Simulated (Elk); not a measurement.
The cell is COD entry 1522527, as deposited and not checked against the literature; nothing was relaxed.

A run on GdMg: DFT, PBE, all-electron APW+lo, Dirac cores, scalar-relativistic bands (Elk 11.2.3 with local patches). The input:

```
tasks
  0
  110
  115
  15

xctype
  20

rgkmax
  8.0

gmaxvr
  16.0

lmaxapw
  10

lmaxo
  7

lmaxi
  3

nrmtscf
  2.0

nempty
  8

epspot
  1e-06

epsengy
  1e-05

maxscl
  60

hmaxvr
  6.0

lradstp
  4

swidth
  0.003

mixtype
  0

beta0
  0.05

reducebf
  0.5

spinpol
  .true.

tforce
  .true.

sppath
  './'

avec
  7.22631270057 0.00000000000 0.00000000000
  0.00000000000 7.22631270057 0.00000000000
  0.00000000000 0.00000000000 7.22631270057

atoms
  2
  'Gd.in'
  1
  0.000000000000 0.000000000000 0.000000000000   0.000 0.000 -0.500
  'Mg.in'
  1
  0.500000000000 0.500000000000 0.500000000000   0.000 0.000 0.000

ngridk
  8 8 8
```

Sphere radii set in the species files: Gd 2.80, Mg 2.20 bohr.

Total energy and RMS change of the potential by loop (first and last loops):

```
loop         E (Ha)  RMS ΔV (Ha)
   1  -11483.590535            –
   2  -11481.166596     2.25e+00
   3  -11481.263253     2.14e+00
   4  -11481.290840     2.03e+00
   5  -11481.286587     1.93e+00
  53  -11480.933446     1.65e-01
  54  -11480.931692     1.56e-01
  55  -11480.930024     1.48e-01
  56  -11480.928438     1.41e-01
  57  -11480.926931     1.34e-01
  58  -11480.925497     1.27e-01
  59  -11480.924136     1.21e-01
  60  -11480.922841            –
```

Messages:

```
Warning(rhonorm): total charge density incorrect for s.c. loop 1
 Calculated :    75.78815241
 Required   :    76.00000000
```

Can this result be used?

No. The loop stopped after 60 iterations without meeting its targets: with linear mixing, beta0 = 0.05 the potential settles too slowly.

The Elk run behind this (2 atoms in its input) lasted 3.9 min of wall time on one thread (processor not recorded).
